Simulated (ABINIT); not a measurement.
# MnV (Pm-3m) in ABINIT: reference runs

How does MnV come out in PBE? The cell is run as given.

Program: ABINIT 10.8.3 (patched build). These are calculated values, not measurements. Logs are shortened: lines on timing, memory, paths and dates and some standing lists are left out, and cuts for length are marked. The log counts tension as positive stress, the text compression.

### Step 1. The crystal as given

Symmetry: Pm-3m, No. 221, cubic system. The conventional cell has a = 2.900 Å, b = 2.900 Å, c = 2.900 Å, α = 90.00°, β = 90.00°, γ = 90.00°. Mn (site symmetry m-3m) has 8 V at 2.51 Å as nearest neighbours. Around V (site symmetry m-3m) lie 8 Mn at 2.51 Å.

### Step 2. Single point, PBE, collinear spin, ferromagnetic start

run.abi

```
# Pseudopotentials
pp_dirpath "./"
pseudos "Mn.GGA_PBE-JTH.xml, V.GGA_PBE-JTH.xml"

# Structure
structure "poscar:POSCAR"
natom 2

# Plane-wave basis
ecut 26.0
pawecutdg 48.0

# k points
kptopt 1
ngkpt 9 9 9
nshiftk 1
shiftk 0.0 0.0 0.0

# Exchange and correlation
ixc 11

# Bands and occupations
nband 20
occopt 3
tsmear 0.05 eV

# Spin
nsppol 2
spinat
     0.0000000000     0.0000000000     4.0000000000
     0.0000000000     0.0000000000     2.0000000000

# SCF cycle
nstep 100
tolvrs 1.0e-9

# Output
iomode 3
prtwf 0
prtden 0
prteig 0
prtebands 0
enunit 2
```

POSCAR

```
MnV
1.0
    2.9000000000      0.0000000000      0.0000000000
    0.0000000000      2.9000000000      0.0000000000
    0.0000000000      0.0000000000      2.9000000000
Mn V
1 1
Direct
    0.0000000000      0.0000000000      0.0000000000  Mn
    0.5000000000      0.5000000000      0.5000000000  V
```

Potentials or basis: JTH PAW PBE v2.0.

On the command line:

```sh
> abinit run.abi > log 2>&1
```

run.abo:

```text
.Version 10.8.3 of ABINIT
 Symmetries : space group Pm -3 m (#221); Bravais cP (primitive cubic)
================================================================================
 Values of the parameters that define the memory need of the present run
     intxc =       0    ionmov =       0      iscf =      17    lmnmax =      18
     lnmax =       6     mgfft =      27  mpssoang =       3    mqgrid =    3001
     natom =       2  nloc_mem =       2    nspden =       2   nspinor =       1
    nsppol =       2      nsym =      48    n1xccc =       1    ntypat =       2
    occopt =       3   xclevel =       2
       mpw =        1057          nfft =       19683          nkpt =          35
 PAW method is used; the additional fine FFT grid is defined by:
   mgfftf=        36    nfftf =     46656
================================================================================
================================================================================

--------------------------------------------------------------------------------
------------- Echo of variables that govern the present computation ------------
--------------------------------------------------------------------------------
 -outvars: echo values of preprocessed input variables --------
            acell      1.0000000000E+00  1.0000000000E+00  1.0000000000E+00 Bohr
              amu      5.49380500E+01  5.09415000E+01
             ecut      2.60000000E+01 Hartree
           enunit           2
              ixc          11
         kptrlatt        9    0    0      0    9    0      0    0    9
          kptrlen      4.93218519E+01
            natom           2
            nband          20
            ngfft          27      27      27
          ngfftdg          36      36      36
             nkpt          35
           nspden           2
           nsppol           2
            nstep         100
             nsym          48
           ntypat           2
           occopt           3
        pawecutdg      4.80000000E+01 Hartree
         pawxcdev           0
           prtden           0
        prtebands           0
           prteig           0
            prtwf           0
            rprim      5.4802057651E+00  0.0000000000E+00  0.0000000000E+00
                       0.0000000000E+00  5.4802057651E+00  0.0000000000E+00
                       0.0000000000E+00  0.0000000000E+00  5.4802057651E+00
          spgroup         221
           spinat      0.0000000000E+00  0.0000000000E+00  4.0000000000E+00
                       0.0000000000E+00  0.0000000000E+00  2.0000000000E+00
           tolvrs      1.00000000E-09
           tsmear      1.83746611E-03 Hartree
            typat      1  2
           useylm           1
           xangst      0.0000000000E+00  0.0000000000E+00  0.0000000000E+00
                       1.4500000000E+00  1.4500000000E+00  1.4500000000E+00
            xcart      0.0000000000E+00  0.0000000000E+00  0.0000000000E+00
                       2.7401028826E+00  2.7401028826E+00  2.7401028826E+00
             xred      0.0000000000E+00  0.0000000000E+00  0.0000000000E+00
                       5.0000000000E-01  5.0000000000E-01  5.0000000000E-01
            znucl       25.00000   23.00000

================================================================================

 chkinp: Checking input parameters for consistency.

================================================================================
== DATASET  1 ==================================================================

--- !DatasetInfo
iteration_state: {dtset: 1, }
dimensions: {natom: 2, nkpt: 35, mband: 20, nsppol: 2, nspinor: 1, nspden: 2, mpw: 1057, }
cutoff_energies: {ecut:  26.0, pawecutdg:  48.0, }
electrons: {nelect:   2.80000000E+01, charge:   0.00000000E+00, occopt:   3.00000000E+00, tsmear:   1.83746611E-03, }
meta: {optdriver: 0, ionmov: 0, optcell: 0, iscf: 17, paral_kgb: 0, }
...

 Exchange-correlation functional for the present dataset will be:
  GGA: Perdew-Burke-Ernzerhof functional - ixc=11
  J.P.Perdew, K.Burke, M.Ernzerhof, PRL 77, 3865 (1996)

 Real(R)+Recip(G) space primitive vectors, cartesian coordinates (Bohr,Bohr^-1):
 R(1)=  5.4802058  0.0000000  0.0000000  G(1)=  0.1824749  0.0000000  0.0000000
 R(2)=  0.0000000  5.4802058  0.0000000  G(2)=  0.0000000  0.1824749  0.0000000
 R(3)=  0.0000000  0.0000000  5.4802058  G(3)=  0.0000000  0.0000000  0.1824749
 Unit cell volume ucvol=  1.6458513E+02 bohr^3
 Angles (23,13,12)=  9.00000000E+01  9.00000000E+01  9.00000000E+01 degrees

 Coarse grid specifications (used for wave-functions):

 getcut: wavevector=  0.0000  0.0000  0.0000  ngfft=  27  27  27
         ecut(hartree)=     26.000   => boxcut(ratio)=   2.06692

 Fine grid specifications (used for densities):

 getcut: wavevector=  0.0000  0.0000  0.0000  ngfft=  36  36  36
         ecut(hartree)=     48.000   => boxcut(ratio)=   2.10630

--- Pseudopotential description ------------------------------------------------
- pspini: atom type   1  psp file is ./Mn.GGA_PBE-JTH.xml
 Pseudopotential format is: paw10
 basis_size (lnmax)=  6 (lmn_size= 18), orbitals=   0   0   1   1   2   2
 Spheres core radius: rc_sph= 2.11191681
 Shapefunction is SIN type: shapef(r)=[sin(pi*r/rshp)/(pi*r/rshp)]**2
 Radius for shape functions =  1.80270168
[... 66 lines left out ...]
lattice_vectors:
- [  5.4802058,   0.0000000,   0.0000000, ]
- [  0.0000000,   5.4802058,   0.0000000, ]
- [  0.0000000,   0.0000000,   5.4802058, ]
lattice_lengths: [   5.48021,    5.48021,    5.48021, ]
lattice_angles: [ 90.000,  90.000,  90.000, ] # degrees, (23, 13, 12)
lattice_volume:   1.6458513E+02
convergence: {deltae: -1.876E-12, res2:  4.211E-10, residm:  1.562E-12, diffor: null, }
etotal    :  -1.76913648E+02
entropy   :   0.00000000E+00
fermie    :   3.87685654E-01
cartesian_stress_tensor: # hartree/bohr^3
- [  2.01884690E-04,   0.00000000E+00,   0.00000000E+00, ]
- [  0.00000000E+00,   2.01884690E-04,   0.00000000E+00, ]
- [  0.00000000E+00,   0.00000000E+00,   2.01884690E-04, ]
pressure_GPa:  -5.9397E+00
xred      :
- [  0.0000E+00,   0.0000E+00,   0.0000E+00, Mn]
- [  5.0000E-01,   5.0000E-01,   5.0000E-01,  V]
cartesian_forces: # hartree/bohr
- [ -0.00000000E+00,  -0.00000000E+00,  -0.00000000E+00, ]
- [ -0.00000000E+00,  -0.00000000E+00,  -0.00000000E+00, ]
force_length_stats: {min:   0.00000000E+00, max:   0.00000000E+00, mean:   0.00000000E+00, }
...

 Integrated electronic and magnetization densities in atomic spheres:
 ------------------------------------------------------------------------------------------------------------
 Radius=ratsph(iatom), smearing ratsm=  0.0000. Diff(up-dn)=approximate z local magnetic moment.
    Atom    Radius    up_density   dn_density  Total(up+dn)  Diff(up-dn)
    1 Mn   2.11192     6.664485     6.664487     13.328973    -0.000002
    2  V   2.21063     5.622978     5.622976     11.245954     0.000001
 ------------------------------------------------------------------------------------------------------------
  Sum:                12.287463    12.287464     24.574926    -0.000001
 Total magnetization (from the atomic spheres):               -0.000001
 Total magnetization (exact up - dn):                         -0.000000

================================================================================

 ----iterations are completed or convergence reached----

 Mean square residual over all n,k,spin=   14.535E-14; max=  15.616E-13
 reduced coordinates (array xred) for    2 atoms
       0.000000000000      0.000000000000      0.000000000000
       0.500000000000      0.500000000000      0.500000000000
 rms dE/dt=  0.0000E+00; max dE/dt=  0.0000E+00; dE/dt below (all hartree)
    1       0.000000000000      0.000000000000      0.000000000000
    2       0.000000000000      0.000000000000      0.000000000000

 cartesian coordinates (angstrom) at end:
    1      0.00000000000000     0.00000000000000     0.00000000000000
    2      1.45000000000000     1.45000000000000     1.45000000000000

 cartesian forces (hartree/bohr) at end:
[... 6 lines left out ...]
    2     -0.00000000000000    -0.00000000000000    -0.00000000000000
 frms,max,avg= 0.0000000E+00 0.0000000E+00   0.000E+00  0.000E+00  0.000E+00 e/A
 length scales=  1.000000000000  1.000000000000  1.000000000000 bohr
              =  0.529177210544  0.529177210544  0.529177210544 angstroms
 Fermi (or HOMO) energy (hartree) =   0.38769   Average Vxc (hartree)=  -0.46724
 Magnetization (Bohr magneton)=  8.40385646E-08
 Total spin up =  1.40000000E+01   Total spin down =  1.40000000E+01
 Eigenvalues (hartree) for nkpt=  35  k points, SPIN UP:
 kpt#   1, nband= 20, wtk=  0.00137, kpt=  0.0000  0.0000  0.0000 (reduced coord)
  -2.52104   -1.97757   -1.37132   -1.37132   -1.37132   -1.01132   -1.01132   -1.01132
   0.10616    0.24226    0.24226    0.35683    0.35683    0.35683    0.43125    0.43125
   0.48231    0.48231    0.48231    0.75997
      occupation numbers for kpt#   1
   1.00000    1.00000    1.00000    1.00000    1.00000    1.00000    1.00000    1.00000
   1.00000    1.00000    1.00000    1.00000    1.00000    1.00000    0.00000    0.00000
   0.00000    0.00000    0.00000    0.00000
 prteigrs : prtvol=0 or 1, do not print more k-points.

 Eigenvalues (hartree) for nkpt=  35  k points, SPIN DOWN:
 kpt#   1, nband= 20, wtk=  0.00137, kpt=  0.0000  0.0000  0.0000 (reduced coord)
  -2.52104   -1.97757   -1.37132   -1.37132   -1.37132   -1.01132   -1.01132   -1.01132
   0.10616    0.24226    0.24226    0.35683    0.35683    0.35683    0.43125    0.43125
   0.48231    0.48231    0.48231    0.75997
      occupation numbers for kpt#   1
   1.00000    1.00000    1.00000    1.00000    1.00000    1.00000    1.00000    1.00000
   1.00000    1.00000    1.00000    1.00000    1.00000    1.00000    0.00000    0.00000
   0.00000    0.00000    0.00000    0.00000
 prteigrs : prtvol=0 or 1, do not print more k-points.

 Fermi (or HOMO) energy (eV) =  10.54946   Average Vxc (eV)= -12.71435
 Eigenvalues (   eV  ) for nkpt=  35  k points, SPIN UP:
 kpt#   1, nband= 20, wtk=  0.00137, kpt=  0.0000  0.0000  0.0000 (reduced coord)
 -68.60091  -53.81242  -37.31545  -37.31545  -37.31545  -27.51929  -27.51929  -27.51929
   2.88866    6.59216    6.59216    9.70971    9.70971    9.70971   11.73502   11.73502
  13.12424   13.12424   13.12424   20.67986
 prteigrs : prtvol=0 or 1, do not print more k-points.

 Eigenvalues (   eV  ) for nkpt=  35  k points, SPIN DOWN:
 kpt#   1, nband= 20, wtk=  0.00137, kpt=  0.0000  0.0000  0.0000 (reduced coord)
 -68.60092  -53.81242  -37.31545  -37.31545  -37.31545  -27.51929  -27.51929  -27.51929
   2.88866    6.59216    6.59216    9.70971    9.70971    9.70971   11.73502   11.73502
  13.12424   13.12424   13.12424   20.67987
 prteigrs : prtvol=0 or 1, do not print more k-points.

--- !EnergyTerms
iteration_state     : {dtset: 1, }
comment             : Components of total free energy in Hartree
kinetic             :  2.27180661806863E+01
hartree             :  3.29986757268748E+01
xc                  : -7.64715234133791E+00
Ewald energy        : -1.30528879438131E+02
psp_core            :  8.86025729265692E+00
local_psp           : -9.74463250122195E+01
PAW spherical_terms : -5.86801671166091E+00
internal            : -1.76913374303132E+02
'-kT*entropy'       : -2.72650632305101E-04
total_energy        : -1.76913646953764E+02
total_energy_eV     : -4.81406557944399E+03
...

--- !EnergyTermsDC
iteration_state     : {dtset: 1, }
comment             : '"Double-counting" decomposition of free energy'
band_energy         : -1.96877434875800E+01
Ewald energy        : -1.30528879438131E+02
psp_core            :  8.86025729265692E+00
xc_dc               : -3.08620178495456E+01
PAW spherical_terms : -4.69499180615770E+00
internal            : -1.76913375288758E+02
'-kT*entropy'       : -2.72650632305101E-04
total_energy_dc     : -1.76913647939390E+02
total_energy_dc_eV  : -4.81406560626425E+03
...

--- !EnergyTermsWithPAWCore
iteration_state     : {dtset: 1, }
comment             : 'Components of total free energy, including PAW core contributions'
Total energy        : -2.10797310615513E+03
Total energy DC     : -2.10797310714075E+03
Total energy (eV)   : -5.73608703877274E+04
Total energy DC (eV): -5.73608704145477E+04
...

 Cartesian components of stress tensor (hartree/bohr^3)
  sigma(1 1)=  2.01884690E-04  sigma(3 2)=  0.00000000E+00
  sigma(2 2)=  2.01884690E-04  sigma(3 1)=  0.00000000E+00
  sigma(3 3)=  2.01884690E-04  sigma(2 1)=  0.00000000E+00

-Cartesian components of stress tensor (GPa)         [Pressure= -5.9397E+00 GPa]
- sigma(1 1)=  5.93965266E+00  sigma(3 2)=  0.00000000E+00
- sigma(2 2)=  5.93965266E+00  sigma(3 1)=  0.00000000E+00
- sigma(3 3)=  5.93965266E+00  sigma(2 1)=  0.00000000E+00

== END DATASET(S) ==============================================================
================================================================================

 -outvars: echo values of variables after computation  --------
            acell      1.0000000000E+00  1.0000000000E+00  1.0000000000E+00 Bohr
           etotal     -1.7691364794E+02
            fcart     -0.0000000000E+00 -0.0000000000E+00 -0.0000000000E+00
                      -0.0000000000E+00 -0.0000000000E+00 -0.0000000000E+00
            rprim      5.4802057651E+00  0.0000000000E+00  0.0000000000E+00
                       0.0000000000E+00  5.4802057651E+00  0.0000000000E+00
                       0.0000000000E+00  0.0000000000E+00  5.4802057651E+00
           strten      2.0188469038E-04  2.0188469038E-04  2.0188469038E-04
                       0.0000000000E+00  0.0000000000E+00  0.0000000000E+00
           xangst      0.0000000000E+00  0.0000000000E+00  0.0000000000E+00
                       1.4500000000E+00  1.4500000000E+00  1.4500000000E+00
             xred      0.0000000000E+00  0.0000000000E+00  0.0000000000E+00
                       5.0000000000E-01  5.0000000000E-01  5.0000000000E-01
 Calculation completed.
```

It took 70 s on 1 thread of Intel Xeon 6975P-C (Granite Rapids), shared host; peak memory 0.16 GiB.

What came out:

```yaml
Free_energy: -4814.0656 eV
Pressure: -5.9 GPa
Band_gap_on_the_k_mesh: none (metal or under the smearing width)
Net_moment: 0.00 μB per cell
Valence_electrons_inside_the_program's_atomic_spheres: Mn 13.33; V 11.25
```

Caveat: the starting moments collapsed, and a magnetic state may lie lower.
